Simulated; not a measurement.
## LaPO4 — ¹⁷O NMR of the central transition

Cell: a structure deposited in the COD, ions relaxed with PBE at fixed cell.

```cif
data_LaPO4
_symmetry_space_group_name_H-M 'P2_1/c'
_symmetry_Int_Tables_number 14
_cell_length_a 6.5034
_cell_length_b 7.0705
_cell_length_c 8.2804
_cell_angle_alpha 90.000
_cell_angle_beta 126.586
_cell_angle_gamma 90.000
loop_
_atom_site_label
_atom_site_type_symbol
_atom_site_symmetry_multiplicity
_atom_site_Wyckoff_symbol
_atom_site_fract_x
_atom_site_fract_y
_atom_site_fract_z
La La 4 e 0.8202 0.1598 0.7188
P P 4 e 0.3095 0.1639 0.6961
O9 O 4 e 0.1964 0.0070 0.7522
O13 O 4 e 0.1174 0.3328 0.6191
O17 O 4 e 0.3303 0.1077 0.5251
O21 O 4 e 0.5865 0.2146 0.8734
```

One atom of each set is listed.

The numbers come from a DFT calculation (PBE, plane waves and PAW, scalar-relativistic, 420 eV cutoff, Γ-centred 5×3×4 k-points, Fermi–Dirac smearing 0.02 eV).

¹⁷O has I = 5/2 and Q = -25.58 mb (Pyykkö 2018); at 11.7 T its Larmor frequency is ν₀ = 67.6 MHz. Only the quadrupole interaction is simulated: positions count from each site's isotropic chemical shift, and J coupling is left out, as are shift anisotropy and dipolar coupling, which fast spinning averages.

Question: Give C_Q, η, the quadrupolar product P_Q = |C_Q|(1 + η²/3)^½, the second-order isotropic shift and the breadth of the pattern (fast magic-angle spinning) for each O site.

Answer: 

```json
{"site": "O9", "first shell": "1 P at 1.55 Å; also 2 La at 2.47–2.53 Å", "C_Q (MHz)": "-5.18", "η": "0.23", "P_Q (MHz)": "5.23", "δ_QIS (ppm)": "-35.9", "breadth (kHz)": "5.51"}
{"site": "O13", "first shell": "1 P at 1.56 Å; also 3 La at 2.58–2.80 Å", "C_Q (MHz)": "-4.79", "η": "0.13", "P_Q (MHz)": "4.81", "δ_QIS (ppm)": "-30.4", "breadth (kHz)": "4.57"}
{"site": "O17", "first shell": "1 P at 1.55 Å; also 3 La at 2.50–3.18 Å", "C_Q (MHz)": "-4.82", "η": "0.17", "P_Q (MHz)": "4.84", "δ_QIS (ppm)": "-30.8", "breadth (kHz)": "4.67"}
{"site": "O21", "first shell": "1 P at 1.54 Å; also 2 La at 2.47–2.53 Å", "C_Q (MHz)": "-5.05", "η": "0.26", "P_Q (MHz)": "5.11", "δ_QIS (ppm)": "-34.3", "breadth (kHz)": "5.28"}
```

δ_QIS = −(ν_Q²/30ν₀²)[I(I+1) − 3/4](1 + η²/3) × 10⁶ ppm with ν_Q = 3|C_Q|/[2I(2I−1)]; it falls as 1/B₀² in ppm, and the breadth as 1/B₀ in kHz.

At O9, O13, O17 and O21 V_zz points along its bond to P (within 4°) in each case.

The relaxation (5 steps) took 5 min of wall time (4.6 min of CPU time) and 1.1 GiB at its peak, on 1 thread of Intel Xeon Platinum 8259CL CPU @ 2.50GHz (Skylake/Cascade Lake) (x86_64; 32 cores open to the job, memory cap 3.0 GiB, no GPU), a shared host with a load of 0.8 a core.
